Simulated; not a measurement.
**One structure, 3 elements: CsCl, CsBr, CsI**

Plane-wave DFT with scalar-relativistic PAW potentials, cutoff 500 eV, Γ-centred meshes chosen by cell and gap, Gaussian smearing with energies taken to zero width. Every cell was relaxed (cell and atoms) in a run of its own, within the symmetry of its start. Functional: r2SCAN.

All members share space group Pm-3m and the same sites; only the element on one set of sites changes (Cl, Br, I). Members needn't be the stable form of their composition. Energies over the elements, where given, are against the elements' standard states in the same functional (H₂, N₂, O₂ and halogens uncorrected, Hg as a solid). The first member:

Space group Pm-3m (No. 221). a = 4.138 Å, b = 4.138 Å, c = 4.138 Å, α = 90.00°, β = 90.00°, γ = 90.00°
```json
{"atom": "Cs", "site": "1b", "symmetry": "m-3m", "x": "0.5000", "y": "0.5000", "z": "0.5000"}
{"atom": "Cl", "site": "1a", "symmetry": "m-3m", "x": "0.0000", "y": "0.0000", "z": "0.0000"}
```

Question: How do size, gap and binding change down the group?

Answer:
```tsv
compound	V (Å³/atom)	a (Å)	gap on mesh (eV)	energy over elements (eV/atom)
CsCl	35.44	4.138	5.91	-2.248
CsBr	40.38	4.323	5.19	-2.027
CsI	48.95	4.609	4.51	-1.780
```

Over the series the volume grows at each step down the group; the gap narrows; binding against the elements weakens. The p levels of the anion rise down the group and lift the valence band, the usual cause of such narrowing. Less electronegative, larger anions gain less from charge transfer and lattice energy, in line with the weaker binding.

Spin-orbit coupling is left out, which matters for the bands of heavy elements.

Cost: 7 timed runs behind this took 11 to 47 s of wall time each (median 32 s), on one thread of various Arm Neoverse and Intel Xeon processors (where recorded). Launch command of the longest: `dft run input.yaml --threads 1 --pin off --max-ram 2560MiB --backend cpu --events-out ev --progress --plain --runs-dir out`. Some hosts were shared with other jobs. The program was a development build.
